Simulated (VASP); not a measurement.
RbH, 6 atoms in the cell. The cell holds a slab with vacuum, 6 atoms: a = 4.269 Å, b = 4.269 Å, c = 22.037 Å, α = 90.00°, β = 90.00°, γ = 90.00°. 

- Program: VASP 6.6.1
- Task: single point
- Functional: LDA
- Potentials or basis: VASP PAW LDA potentials, release 64 (Rb_sv, H)
- Cutoff: 520 eV
- k mesh: 3 × 3 × 1
- Occupations: fermi-dirac, width 0.1 eV
- Spin: no spin polarisation
- Dipole correction: yes
- Further INCAR settings: ALGO = Normal; EDIFF = 1e-07; NBANDS = 24

Potentials or basis: VASP PAW LDA potentials, release 64 (Rb_sv, H).

Command:

```sh
$ cat potpaw_LDA.64/Rb_sv/POTCAR potpaw_LDA.64/H/POTCAR > POTCAR
$ mpirun -np 1 vasp_std > vasp.out
```

Hardware: 1 thread of Intel(R) Xeon(R) Platinum 8488C (Sapphire Rapids), with other jobs on the host.

How long does it take, and how much memory?

It took 31 s on 1 thread of Intel(R) Xeon(R) Platinum 8488C (Sapphire Rapids), with other jobs on the host, peak memory 0.32 GiB. Counts: scf iterations 23, k points 3.
